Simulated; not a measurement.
**Strain response of VPt2**

The calculation used an electronic-structure code, DFT PBEsol, scalar-relativistic, plane waves, PAW. (420 eV cutoff, 14×10×4 k-mesh, Gaussian smearing of 0.10 eV, no spin polarisation)

Reference structure (relaxed):

```yaml
crystal:
  lattice:
    - [2.70744, 0.00000, 0.00000]
    - [0.00000, 3.78441, 0.00000]
    - [0.00000, 0.00000, 8.30023]
  atoms:
    - { symbol: V, position: [0.00000, 0.00000, 0.00000] }
    - { symbol: V, position: [0.50000, 0.50000, 0.50000] }
    - { symbol: Pt, position: [0.50000, 0.50000, 0.83922] }
    - { symbol: Pt, position: [0.00000, 0.00000, 0.66078] }
    - { symbol: Pt, position: [0.00000, 0.00000, 0.33922] }
    - { symbol: Pt, position: [0.50000, 0.50000, 0.16078] }
```

Deformation: biaxial strain in the a-b plane, with the length and tilt of c and the atoms relaxed, all within the symmetry that the strain leaves. Energies are extrapolated to zero smearing. Stress is positive in compression, on the Cartesian axes of the cell above. On this cell's mesh the reference holds a stress of up to 0.12 GPa.

Spin–orbit coupling is left out, which can shift energies with elements as heavy as these.

```tsv
strain (%)	ΔE (meV/atom)	a (Å)	b (Å)	c (Å)	σxx (GPa)	σyy (GPa)	σzz (GPa)
-6.0	175.4	2.545	3.557	8.938	46.51	19.53	0.00
-4.0	76.4	2.599	3.633	8.658	29.25	15.35	0.00
-2.0	18.3	2.653	3.709	8.457	13.45	8.02	0.00
+0.0	0.0	2.707	3.784	8.300	-0.12	-0.01	0.09
+2.0	17.7	2.762	3.860	8.175	-11.29	-7.74	0.00
+4.0	66.2	2.816	3.936	8.068	-19.96	-14.61	0.00
+6.0	139.9	2.870	4.011	7.973	-26.38	-20.34	0.00
```

Wall times with 6 atoms in the input, where recorded: PBEsol single point, 34 s on one thread of Arm Neoverse V1; PBEsol cell relaxation (6 runs), 6.3 to 7.9 min each on one thread of Arm Neoverse N1. Launch command: `dft run input.yaml --threads 1 --pin off --max-ram 2560MiB --backend cpu --events-out ev --progress --plain --runs-dir out`. The times give a sense of scale, and aren't a controlled comparison. The hosts were shared, and the program was a development build.
